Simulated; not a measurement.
Trial structure of Ti3Sn, not yet relaxed:

```xyz
4
Lattice="5.2570 0.0000 0.0000 -2.6285 4.5527 0.0000 0.0000 0.0000 3.2216" Properties=species:S:1:pos:R:3 pbc="T T T"
Ti    2.6285    0.0000    1.6108
Ti   -1.3143    2.2764    1.6108
Ti    1.3143    2.2764    1.6108
Sn    0.0000    0.0000    1.6108
```

Level of theory: DFT PBE, scalar-relativistic, plane waves, PAW. Settings: cutoff 420 eV, Γ-centred mesh 6×6×6 on the computed 4-atom cell, Gaussian smearing of 0.10 eV; no spin polarisation.

The zero of energy is the elements' standard structures at the same level; no fitted shifts are applied. The references include grey tin.

**Question.** What does a single point on this coarse mesh give?

**Answer.** The pressure is 12.7 GPa (the mean over three directions, positive in compression), the largest force is 0.00 eV/Å (symmetry fixes the atoms), and the energy is +0.58 eV/atom against the elements. The shortest distance is 2.63 Å.

**Question.** How much does it gain on relaxing, and where does it end?

**Answer.** Relaxing gains about 0.29 eV/atom (the start's value is from the coarse mesh, so the gain is rough) in 10 ionic steps and ends at +0.29 eV/atom on the finer mesh. The symmetry stays P6/mmm (No. 191). The volume per atom grows by 3.3 %, from 19.3 to 19.9 Å³. The shortest distance goes from 2.63 Å (Ti–Sn and Ti–Ti) to 2.83 Å (Ti–Sn and Ti–Ti). The ratio c/a of the conventional cell changes by a factor of 0.83. Conventional cell: a = 5.657 Å, c = 2.875 Å. Ti has 2 Sn at 2.83 Å and 6 Ti at 2.83–2.87 Å; around Sn lie 6 Ti at 2.83 Å and 2 Sn at 2.87 Å.

The last run used a 12×12×16 mesh (in the run's order of axes) for its 4-atom cell and Gaussian smearing of 0.10 eV. The relaxation can't lower the symmetry of the start. A structure relaxed within its symmetry needn't be a true minimum. Another cell of Ti3Sn relaxed alike, in Cmcm (a Materials Project cell), lies 0.59 eV/atom lower, so this cell isn't the stable form at this level.

Wall times, where recorded: PBE single point (2 runs, 4 atoms), 3.1 to 15 s each; PBE cell relaxation (3 runs, 4 to 8 atoms), 22 s to 5.8 min each. They ran on one thread of Arm Neoverse V2. Launch command: `dft run input.yaml --threads 1 --pin off --max-ram 2560MiB --backend cpu --events-out ev --progress --plain --runs-dir out`. The times give a sense of scale, and aren't a controlled comparison. The hosts were shared, so the times are rough. The program was a development build.
